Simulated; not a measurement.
# WS2: a series of runs

One slab, WS2, is run at these levels: PBEsol; tasks: band structure, phonons.

Everything below comes from runs of the program. Logs are shortened: lines on timing, memory, paths and dates and some standing lists are left out, and cuts for length are marked.

### 1 Starting point

The cell holds a slab with vacuum, 3 atoms: a = 3.184 Å, b = 3.184 Å, c = 16.951 Å, α = 90.00°, β = 90.00°, γ = 120.00°.

### 2 Band structure, PBEsol, spin-orbit coupling, no magnetisation

File input.yaml:

```yaml
crystal:
  lattice:
    - [3.1835163552, 0.0, 0.0]
    - [-1.5917581776, 2.7570060369, 0.0]
    - [0.0, 0.0, 16.95057789]
  atoms:
    - { symbol: W, position: [0.0, 0.0, 0.0] }
    - { symbol: S, position: [0.3333333333, 0.6666666667, 0.09200051] }
    - { symbol: S, position: [0.3333333333, 0.6666666667, 0.90799949] }
hamiltonian:
  xc: pbesol
  pseudopotentials: { kind: paw_fr }
magnetization:
  noncollinear: true
  spin_orbit: true
kpoints:
  mp_grid: { grid: [10, 10, 2] }
  band_path:
    path:
      - [[0.0, 0.0, 0.0], [0.5, 0.0, 0.0], [0.3333333333, 0.3333333333, 0.0], [0.0, 0.0, 0.0], [0.0, 0.0, 0.5], [0.5, 0.0, 0.5], [0.3333333333, 0.3333333333, 0.5], [0.0, 0.0, 0.5]]
      - [[0.5, 0.0, 0.5], [0.5, 0.0, 0.0]]
      - [[0.3333333333, 0.3333333333, 0.0], [0.3333333333, 0.3333333333, 0.5]]
    npoints: 14
scf:
  occupations: { method: fermi_dirac, width: 0.05 }
  n_extra_bands: 7
output:
  forces: true
  stress: true
  eigenvalues: true
  fatbands: false
  write_density: true
  write_potential: true
  elf: true
  volumetric_format: npy
```

Potentials or basis: built-in PAW.

Command:

```bash
> dft run input.yaml --threads 2 --pin off --max-ram 5632MiB --backend cpu --events-out ev --progress --plain --runs-dir out
```

The program printed:

```text
Warning: RAYON_NUM_THREADS=2 ignored (pool sized by the plan → 2); use --threads N
scf.n_extra_bands = 7 over 26 filled bands (N_el = 26.0): the run solves 33 bands
Engine: dft, aarch64-unknown-linux-gnu
Pseudopotentials: kind: paw_fr
Pseudopotential: W, paw_fr, valence charge 14, recommended cutoff 420 eV (normal), W.paw#standard-fr
Pseudopotential: S, paw_fr, valence charge 6, recommended cutoff 420 eV (normal), S.paw#standard-fr
Functional definition: PBEsol
  exchange = pbesol_x
  correlation = pbesol_c
non-collinear run that drives no moment, with spin-orbit: no starting moment large enough to seed its density (crystal.atoms[].spin), no starting occupations that ask for one, no magnetisation constraint and no magnetic field, so the semilocal B_xc is pinned to zero
Crystal: 3 atoms, lattice volume = 148.775 Å³
Basis set: ecut = 420 eV, 2937 PW (Γ), exchange–correlation on 48×48×240 points (8 copies of the dense FFT grid, shifted against one another)
Bands: 33, of which v1, the nominal top of the filled ones, is band 26 counted from 1 (25 counted from 0)
Symmetry: 12 space group operations + 12 with time reversal
Magnetic group: BNS 187.210 (UNI 1440), of the structure as read, at distance tolerance 5.3e-5 Å
k-points: 28 of 200 (time reversal used)
Projection manifold: j_resolved (fully-relativistic pseudo-atomic orbitals)
Non-local potential: W, projectors of the file, l = 0: 3, l = 1: 4, l = 2: 4, l = 3: 2
Non-local potential: S, projectors of the file, l = 0: 2, l = 1: 4, l = 2: 4
PAW form: soft (Blöchl's): semilocal exchange-correlation on the pseudo side does not see the compensation charge
PAW frozen core: W, regenerated for the run's functional, and the local potential with it (the file was generated under x = pbe(κ = 0.804, μ = 0.2195149727645171), c = pbe(β = 0.06672455060314922))
PAW frozen core: S, regenerated for the run's functional, and the local potential with it (the file was generated under x = pbe(κ = 0.804, μ = 0.2195149727645171), c = pbe(β = 0.06672455060314922))
[... 18 lines left out ...]
SCF converged after 8 iterations
Magnetization: |M| = 0.0000 μB,  M = (+0.0000, +0.0000, +0.0000) μB
Absolute magnetization: 0.0000 μB (∫|m|)
  site 0: m = (+0.0000, +0.0000, +0.0000) μB, |m| = 0.0000 μB  (R = 0.99 Å)
  site 1: m = (+0.0000, +0.0000, +0.0000) μB, |m| = 0.0000 μB  (R = 0.99 Å)
  site 2: m = (+0.0000, +0.0000, +0.0000) μB, |m| = 0.0000 μB  (R = 0.99 Å)
Free energy (F): -12053.157235 eV
Harris-Foulkes:  -12053.157235 eV  (|F-HF|=2.57e-8)
Internal energy: -12053.157235 eV  (E = F + TS)
E sigma→0 (E₀):  -12053.157235 eV
Fermi energy:    1.199982 eV
--- Per-component energies (eV) ---
  E_band       = -470.596133
  E_kinetic    = 665.199822
  E_local      = -12408.110518  (includes V_loc(G=0)·N_el)
  E_nonlocal   = 55.375954
  E_hartree    = 5883.439052
  E_xc         = -457.704658
  E_vxc        = -413.939159  (∫ρ·V_xc dr)
  E_paw        = -9624.596450  (= ΣΔE_a)
  E_vpaw       = -135.990585  (= ΣTr[D̂ρ^β])
  E_aug_tail   = -0.000065  (compensation charges beyond the density's cutoff)
  E_ewald      = 3832.888907
  E_core_change = 0.350719  (= ΣΔE_core)
  E_smearing   = -0.000000  (= −TS)
  E_closure    = 0.000000  (closes the sum)
  Σ components = -12053.157235   (vs F -12053.157235, Δ=0.00e0)
--- Forces (eV/Å), atoms counted from 1 ---
  atom   1  W      0.00000000    -0.00000000     0.00000000
  atom   2  S      0.00000000     0.00000000    -0.12954121
  atom   3  S      0.00000000     0.00000000     0.12954121
  max |Σ_I F_I| component: 4.39e-17 eV/Å
--- Stress (GPa, compression-positive) ---
       -1.434735       0.000000       0.000000
       -0.000000      -1.434735       0.000000
        0.000000       0.000000      -0.435041
  P = ⅓ Tr σ = -1.1015 GPa (-11.015 kbar)
--- Band table (eV; the first three rows and the last of 28) ---
  k-point 0: bands = ["-73.5105", "-73.5105", "-44.9418", "-44.9418", "-35.1923", "-35.1923", "-35.0442", "-35.0442", "-14.5348", "-14.5348", "-12.8458", "-12.8458", "-6.1267", "-6.1267", "-2.8173", "-2.8173", "-2.5526", "-2.5526", "-1.8327", "-1.8327", "-1.5286", "-1.5286", "-1.3094", "-1.3094", "0.2529", "0.2529", "3.0407", "3.0407", "3.1020", "3.1020", "3.3882", "3.3882", "3.4063"]
  k-point 1: bands = ["-73.5105", "-73.5105", "-44.9418", "-44.9418", "-35.1923", "-35.1923", "-35.0442", "-35.0442", "-14.5348", "-14.5348", "-12.8458", "-12.8458", "-6.1267", "-6.1267", "-2.8173", "-2.8173", "-2.5526", "-2.5526", "-1.8327", "-1.8327", "-1.5286", "-1.5286", "-1.3094", "-1.3094", "0.2529", "0.2529", "3.0407", "3.0407", "3.1020", "3.1020", "3.3882", "3.3882", "3.4063"]
  k-point 2: bands = ["-73.5088", "-73.5088", "-44.9479", "-44.9479", "-35.1963", "-35.1963", "-35.0699", "-35.0699", "-14.3701", "-14.3701", "-12.7865", "-12.7865", "-5.9332", "-5.9332", "-3.1244", "-3.1244", "-2.5140", "-2.5140", "-2.3877", "-2.3877", "-1.6709", "-1.6709", "-1.1341", "-1.1341", "0.1524", "0.1524", "2.8366", "2.8366", "3.0526", "3.0526", "3.2073", "3.2073", "3.4946"]
  k-point 27: bands = ["-73.4916", "-73.4916", "-45.0171", "-45.0081", "-35.3707", "-35.3252", "-35.2288", "-35.2153", "-12.2383", "-12.0302", "-11.9797", "-11.9637", "-5.5208", "-5.4707", "-5.3526", "-5.2874", "-4.2303", "-4.0039", "-3.6171", "-3.6114", "-3.0756", "-3.0258", "-2.0237", "-1.9712", "-0.1251", "0.2587", "2.1490", "2.2293", "3.5878", "3.6106", "4.0413", "4.3871", "5.5830"]
```

bands.tsv:

```text
[... 151 lines left out ...]
```

Run time: 50 s. Hardware: 2 threads of Arm Neoverse V2, shared host; peak memory 0.95 GiB.

What came out:

```yaml
Free_energy: -12053.1572 eV
Largest_force: 0.130 eV/Å
Band_gap_along_the_path: 1.53 eV, direct
```

Forces in eV/Å, atoms in the order of the input:
```
W    0.000  0.000  0.000
S    0.000  0.000 -0.130
S    0.000  0.000  0.130
```

Levels at the corners of the path, in eV from the valence-band top:
```csv
point,band 24,band 25,band 26,band 27,band 28,band 29
Γ,-1.75,-0.19,-0.19,2.60,2.60,2.66
M,-1.54,-1.08,-1.08,2.53,2.53,3.12
K,-2.50,-0.43,0.00,1.53,1.56,3.13
Γ,-1.75,-0.19,-0.19,2.60,2.60,2.66
A,-1.75,-0.19,-0.19,2.60,2.60,2.66
L,-1.54,-1.08,-1.08,2.53,2.53,3.12
H,-2.50,-0.43,0.00,1.53,1.56,3.13
A,-1.75,-0.19,-0.19,2.60,2.60,2.66
L,-1.54,-1.08,-1.08,2.53,2.53,3.12
M,-1.54,-1.08,-1.08,2.53,2.53,3.12
K,-2.50,-0.43,0.00,1.53,1.56,3.13
H,-2.50,-0.43,0.00,1.53,1.56,3.13
```

Caveat: the PAW data sets come from PBE, with cores solved anew for the run's functional, which leaves a small shift of forces and pressure.

### 3 Phonons, PBEsol

File input.yaml:

```yaml
crystal:
  lattice:
    - [3.1835163552, 0.0, 0.0]
    - [-1.5917581776, 2.7570060369, 0.0]
    - [0.0, 0.0, 16.95057789]
  atoms:
    - { symbol: W, position: [0.0, 0.0, 0.0] }
    - { symbol: S, position: [0.3333333333, 0.6666666667, 0.09200051] }
    - { symbol: S, position: [0.3333333333, 0.6666666667, 0.90799949] }
hamiltonian:
  xc: pbesol
  pseudopotentials: { kind: paw }
kpoints:
  mp_grid: { grid: [8, 8, 2] }
scf:
  occupations: { method: fixed }
phonons:
  method: dfpt
  dielectric: true
  rigid_motions: translations
```

Potentials or basis: built-in PAW.

Command:

```bash
> dft run input.yaml --threads 2 --pin off --max-ram 5632MiB --backend cpu --events-out ev --progress --plain --runs-dir out
```

The program printed:

```text
Warning: RAYON_NUM_THREADS=2 ignored (pool sized by the plan → 2); use --threads N
[... 1 set-up line as earlier in the session ...]
Pseudopotentials: kind: paw
Pseudopotential: W, paw, valence charge 14, recommended cutoff 420 eV (normal), W.paw
Pseudopotential: S, paw, valence charge 6, recommended cutoff 420 eV (normal), S.paw
[... 3 set-up lines as earlier in the session ...]
Crystal: 3 atoms, lattice volume = 148.775 Å³
Basis set: ecut = 420 eV, 2937 PW (Γ), exchange–correlation on 48×48×240 points (8 copies of the dense FFT grid, shifted against one another)
Bands: 17, of which v1, the nominal top of the filled ones, is band 13 counted from 1 (12 counted from 0)
Symmetry: 12 space group operations
k-points: 42 of 128 (irreducible under 2 space group operations, time reversal used)
Non-local potential: W, projectors of the file, l = 0: 3, l = 1: 2, l = 2: 2, l = 3: 1
Non-local potential: S, projectors of the file, l = 0: 2, l = 1: 2, l = 2: 2
[... 3 set-up lines as earlier in the session ...]
PAW one-centre angular grid: W, 590 points (default); XC on 64 Gauss nodes
PAW one-centre angular grid: S, 110 points (default); XC on 64 Gauss nodes
Initial density: superposition of atomic densities (neutral atoms: chi_scale 0, normalization atom), corrected by the library's trained network
Initial wavefunctions: pseudopotential atomic-orbital guess
Functional: x = pbesol(κ = 0.804, μ = 0.12345679012345678), c = pbesol(β = 0.046)
SCF iter   1: F=—  HF=-12029.048123 eV  |F-HF|=—  |Δ(HF+E_count)|=         —  Δρ=5.57e-3  dr2=1.09e-1  ethr=1.77e-3  ⟨swp⟩=6.3  Hψ=3876  notcnv=0  defer=73
preconditioner: auto → none  [insulator: Δε(μ)=1.955 eV  Ē_g=8.663 eV  n_scr=10 (ndim 8)  ℏωp=12.9 eV  f_vac=0.610  ε∞_Penn≈3.2]
SCF iter   2: F=—  HF=-12029.096520 eV  |F-HF|=—  |Δ(HF+E_count)|=   4.84e-2  Δρ=8.15e-3  dr2=3.70e-1  ethr=4.20e-4  ⟨swp⟩=3.5  Hψ=1790  notcnv=0  defer=84  recentre
SCF iter   3: F=—  HF=-12029.036136 eV  |F-HF|=—  |Δ(HF+E_count)|=   6.04e-2  Δρ=1.96e-3  dr2=3.67e-3  ethr=4.20e-4  ⟨swp⟩=3.0  Hψ=1182  notcnv=0  defer=84
SCF iter   4: F=—  HF=-12029.039578 eV  |F-HF|=—  |Δ(HF+E_count)|=   3.44e-3  Δρ=4.08e-4  dr2=1.33e-4  ethr=1.41e-5  ⟨swp⟩=2.5  Hψ=1461  notcnv=0  defer=84
[... 75 lines left out ...]
        -0.00000    0.29763   -0.00000
        -0.00000   -0.00000    0.04265
    site 2:
         0.29763   -0.00000    0.00000
         0.00000    0.29763    0.00000
         0.00000    0.00000    0.04265
  Z* charge neutrality: 3.366e-3 e pre-enforcement
  solved inside a basis spanned on kpoints, on 8×8×2 k-points, its susceptibility summed on 22×22×4: ε∞ is read to err by 1.6e-2, Z* by 1.6e-2 e (field_mesh: kpoints solves on kpoints); Z* is corrected for what the basis lacks
  optical modes at Γ without the LO–TO term, one row a degenerate level:
      ω (cm⁻¹)  modes    IR ((D/Å)²/amu)
        289.88      2             0.0000
        348.10      2             0.3439
        410.86      1             0.0000
        429.10      1             0.0035
  optical modes at Γ + LO–TO along q̂ = [1.0000, 0.0000, 0.0000]:
      ω (cm⁻¹)  modes    IR ((D/Å)²/amu)
        289.88      2             0.0000
        348.10      1             0.1720
        348.73      1             0.1720
        410.86      1             0.0000
        429.10      1             0.0035
  optical modes at Γ + LO–TO along q̂ = [0.0000, 1.0000, 0.0000]:
      ω (cm⁻¹)  modes    IR ((D/Å)²/amu)
        289.88      2             0.0000
        348.10      1             0.1720
        348.73      1             0.1720
        410.86      1             0.0000
        429.10      1             0.0035
  optical modes at Γ + LO–TO along q̂ = [0.0000, 0.0000, 1.0000]:
      ω (cm⁻¹)  modes    IR ((D/Å)²/amu)
        289.88      2             0.0000
        348.10      2             0.3439
        410.86      1             0.0000
        429.14      1             0.0035
```

optical_modes.tsv:

```text
# format = dft-optical-modes/1
# cell_volume_ang3 = 1.4877477820245903e2
[... 9 lines left out ...]
1e0	0e0	0e0	2.898755872461853e2	2	1.984027592087282e-31	7.622050586094831e-38	-2.5597339258968814e-35	-4.062161191324934e-37	8.596751649631393e-33	1.3691680739280972e-34	2.9159536175689535e-36
1e0	0e0	0e0	3.4810288015327137e2	1	1.7195568889119645e-1	1.0107706805141667e-36	-8.679675631265252e-20	1.1864270926261132e-35	7.453398729933177e-3	-1.0188069878423253e-18	1.3926098899121393e-34
[... 10 lines left out ...]
0e0	0e0	1e0	4.108621441346662e2	1	4.994503140300084e-31	2.50423684913231e-35	6.081855679069712e-34	-4.14265330707443e-34	1.47705551548963e-32	-1.0060957113851806e-32	6.853016490257703e-33
0e0	0e0	1e0	4.2913906584357204e2	1	3.5308475924490782e-3	2.004333581831175e-36	1.0197899756660641e-34	-1.7514324452257932e-20	5.1886153277882275e-33	-8.911157638070294e-19	1.5304416580133807e-4
```

second_order_force_constants.tsv:

```text
# format = dft-second-order-force-constants/2
# a1_ang = 3.1835163551616383e0 0e0 0e0
# a2_ang = -1.5917581775808192e0 2.7570060369332223e0 0e0
[... 48 lines left out ...]
2	0	0	0	0	0	-1.0591975832200959e1	-6.893173168216416e-24	-9.328763299369902e-24	-6.893173529777664e-24	-1.059197583220096e1	-4.756288522179909e-23	-1.2177937623127884e-23	-4.2599801546480925e-23	-1.6094378112623673e1
2	1	0	0	0	1	3.426648832527541e-1	-1.3969411863288751e-31	1.6359796008011102e-23	2.2186712959340957e-31	3.426648832527541e-1	-6.479581464998713e-24	1.9208970331769083e-23	-1.1442665140316885e-23	-1.9037857141057943e0
2	2	0	0	0	2	1.0249310948948205e1	6.893173307910536e-24	-7.0310327086412e-24	6.893173307910534e-24	1.0249310948948207e1	5.40424666867978e-23	-7.031032708641198e-24	5.404246668679782e-23	1.7998163826729467e1
```

It took 63 s on 2 threads of Arm Neoverse V2, shared host; peak memory 0.82 GiB.

What came out:

```yaml
Free_energy: -12029.0396 eV
Band_gap_on_the_k_mesh: 2.05 eV, indirect (least direct gap 2.25 eV)
Electronic_dielectric_tensor_diagonal: 5.65, 5.65, 1.43
Born_charges_mean_of_the_diagonal: W -0.43; S +0.21 e
Highest_phonon_frequency_at_Γ_LO-TO_splitting_left_out: 429 cm⁻¹
Static_dielectric_tensor_diagonal: 5.67, 5.67, 1.43
```

Levels at points of the mesh, in eV from the valence-band top:
| k point | band 9 | band 10 | band 11 | band 12 | band 13 | band 14 | band 15 | band 16 | band 17 |
| --- | --- | --- | --- | --- | --- | --- | --- | --- | --- |
| (0.00, 0.00, 0.00) | -2.90 | -2.05 | -1.64 | -1.64 | 0.00 | 2.89 | 2.89 | 3.09 | 3.09 |
| (0.00, 0.00, -0.50) | -2.90 | -2.05 | -1.64 | -1.64 | 0.00 | 2.89 | 2.89 | 3.09 | 3.09 |
| (0.00, -0.50, 0.00) | -4.42 | -3.44 | -2.07 | -1.27 | -0.92 | 2.83 | 3.30 | 4.03 | 4.78 |
| (0.00, -0.50, -0.50) | -4.42 | -3.44 | -2.07 | -1.27 | -0.92 | 2.83 | 3.30 | 4.03 | 4.78 |
| (-0.50, 0.00, 0.00) | -4.42 | -3.44 | -2.07 | -1.27 | -0.92 | 2.83 | 3.30 | 4.03 | 4.78 |
| (-0.50, 0.00, -0.50) | -4.42 | -3.44 | -2.07 | -1.27 | -0.92 | 2.83 | 3.30 | 4.03 | 4.78 |

Phonon frequencies in cm⁻¹ (negative: imaginary):
```tsv
q point	frequencies
(0.000, 0.000, 0.000)	0 0 0 290 290 348 348 411 429
```

Electronic dielectric tensor:
```
5.65 0.00 0.00
0.00 5.65 0.00
0.00 0.00 1.43
```

Born effective charge tensors (e):
atom 1, W
```
-0.60  0.00  0.00
 0.00 -0.60  0.00
 0.00  0.00 -0.09
```
atom 2, S
```
0.30 0.00 0.00
0.00 0.30 0.00
0.00 0.00 0.04
```
atom 3, S
```
0.30 0.00 0.00
0.00 0.30 0.00
0.00 0.00 0.04
```

Static dielectric tensor, electrons and zone-centre modes:
```
5.67 0.00 0.00
0.00 5.67 0.00
0.00 0.00 1.43
```

Caveat: spin-orbit coupling is left out, which moves the levels of the heavy elements; the PAW data sets come from PBE, with cores solved anew for the run's functional, which leaves a small shift of forces and pressure.
